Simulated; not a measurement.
# O-17 NMR of the central transition in VOF3

Cell: a computed structure from the Materials Project (it need not be an observed phase), taken as it stands.

Space group P2_1/c (No. 14); a = 4.6021, b = 4.8274, c = 12.8404 Å, β = 110.33°.

| site | Wyckoff | site symmetry | x | y | z |
| --- | --- | --- | --- | --- | --- |
| V | 4e | 1 | 0.7079 | 0.1999 | 0.1812 |
| O | 4e | 1 | 0.0378 | 0.4488 | 0.3033 |
| F9 | 4e | 1 | 0.2027 | 0.9284 | 0.4107 |
| F11 | 4e | 1 | 0.6340 | 0.9189 | 0.9204 |
| F12 | 4e | 1 | 0.4337 | 0.9085 | 0.7051 |

One atom of each set is listed.

The numbers come from a DFT calculation (PBE, plane waves and PAW, scalar-relativistic, 420 eV cutoff, Γ-centred 6×5×2 k-points, Fermi–Dirac smearing 0.02 eV).

O-17 has I = 5/2 and Q = -25.58 mb (Pyykkö 2018); at 16.4 T its Larmor frequency is ν₀ = 94.7 MHz. Only the quadrupole interaction is simulated: positions count from each site's isotropic chemical shift, and J coupling is left out, as are shift anisotropy and dipolar coupling, which fast spinning averages.

Simulated pattern of one O site (fast magic-angle spinning, Gaussian broadening 0.02 kHz):

```json
{"offset (kHz)": "-0.3507", "height": "0"}
{"offset (kHz)": "-0.3387", "height": "2"}
{"offset (kHz)": "-0.3268", "height": "9"}
{"offset (kHz)": "-0.3148", "height": "15"}
{"offset (kHz)": "-0.3028", "height": "17"}
{"offset (kHz)": "-0.2909", "height": "18"}
{"offset (kHz)": "-0.2789", "height": "19"}
{"offset (kHz)": "-0.2669", "height": "20"}
{"offset (kHz)": "-0.2550", "height": "21"}
{"offset (kHz)": "-0.2430", "height": "22"}
{"offset (kHz)": "-0.2310", "height": "24"}
{"offset (kHz)": "-0.2191", "height": "26"}
{"offset (kHz)": "-0.2071", "height": "29"}
{"offset (kHz)": "-0.1951", "height": "39"}
{"offset (kHz)": "-0.1832", "height": "65"}
{"offset (kHz)": "-0.1712", "height": "92"}
{"offset (kHz)": "-0.1592", "height": "100"}
{"offset (kHz)": "-0.1473", "height": "83"}
{"offset (kHz)": "-0.1353", "height": "64"}
{"offset (kHz)": "-0.1233", "height": "53"}
{"offset (kHz)": "-0.1114", "height": "47"}
{"offset (kHz)": "-0.0994", "height": "42"}
{"offset (kHz)": "-0.0874", "height": "38"}
{"offset (kHz)": "-0.0755", "height": "36"}
{"offset (kHz)": "-0.0635", "height": "33"}
{"offset (kHz)": "-0.0515", "height": "31"}
{"offset (kHz)": "-0.0396", "height": "30"}
{"offset (kHz)": "-0.0276", "height": "28"}
{"offset (kHz)": "-0.0157", "height": "26"}
{"offset (kHz)": "-0.0037", "height": "17"}
{"offset (kHz)": "0.0083", "height": "5"}
{"offset (kHz)": "0.0202", "height": "0"}
```

Question: Which |C_Q| and η does the pattern imply?

Answer: The pattern spans 0.332 kHz before broadening and its centre of gravity is at -0.150 kHz, which fixes P_Q; the places of the horns and steps fix η. That gives P_Q = 1.54 MHz, |C_Q| = 1.35 MHz and η = 0.94. The sign of C_Q can't be read from the pattern.

The largest force is 1.0 eV/Å, so the atoms aren't at the calculated equilibrium and relaxing them would move these values.

Timing: the run behind this (20 atoms in its input) took 63 s (wall time) on one thread of Arm Neoverse V1. Command: `dft run input.yaml --threads 1 --pin off --max-ram 2560MiB --backend cpu --events-out ev --progress --plain --runs-dir out`. The host was shared, so the time is rough. The program was a development build.
